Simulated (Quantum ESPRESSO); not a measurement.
Runs of Quantum ESPRESSO 7.5 on In2Pt (Damiaoite). The structure is cubic, space group Fm-3m (No. 225). Conventional cell: a = 6.364 Å, b = 6.364 Å, c = 6.364 Å, α = 90.00°, β = 90.00°, γ = 90.00°. Pt (site symmetry m-3m) is surrounded by 8 In at 2.76 Å. Around In (site symmetry -43m) lie 4 Pt at 2.76 Å. 

```tsv
task	level	potentials or basis	k mesh	cutoff (eV)	SCF threshold	form of the LDA correlation	symmetry	gap on the mesh (eV)	pressure (GPa)	V0 of scaled cells (Å³/atom)	B0 (GPa)
equation of state	PBE+D3(BJ)	PseudoDojo 0.4.1 SR PBE standard	7 × 7 × 7	1143	6e-10 Ry	-	-	-	-	(b)	103
band structure	LDA	PseudoDojo 0.4.1 SR LDA standard	7 × 7 × 7	1034	6e-10 Ry	PW92	-	none	(c)	-	-
band structure	PBE	PseudoDojo 0.4.1 SR PBE standard	7 × 7 × 7	1143	6e-10 Ry	-	-	none	5.7	-	-
equation of state	rev-vdW-DF2	PseudoDojo 0.4.1 SR PBE standard	5 × 5 × 5	1143	6e-10 Ry	-	-	-	-	22.40	94
band structure	PBEsol	PseudoDojo 0.4.1 SR PBEsol standard	7 × 7 × 7	1143	6e-10 Ry	-	-	none	0.7	-	-
band structure	r2SCAN	SG15 PBE 1.2	5 × 5 × 5	952	1e-08 Ry	-	off	none	(a)	-	-
```

Alike in all rows: no spin polarisation; cell as given; smearing fermi-dirac 0.05 eV.

Question: Estimate the missing entries.

Answer: (a) 1.0; (b) 21.99; (c) -2.9.

Caveats: spin-orbit coupling is left out, which moves the levels of the heavy elements (some runs); the potentials were made for another functional, which shifts forces and pressure (some runs).

A k mesh can miss the band edges, and the runs leave out spin-orbit coupling on In, Pt.

A gap of «none» marks a metal or a gap under the smearing width.

Wall times with 3 atoms in the input: LDA band structure, 4 min; PBEsol band structure, 5.2 min; PBE band structure, 5.3 min; PBE+D3(BJ) equation of state, 8.8 min; rev-vdW-DF2 equation of state, 12 min; r2SCAN band structure, 17 min. They ran on one thread of Arm Neoverse V1. Each time covers all that its run computed. The hosts were shared, so the times are rough.
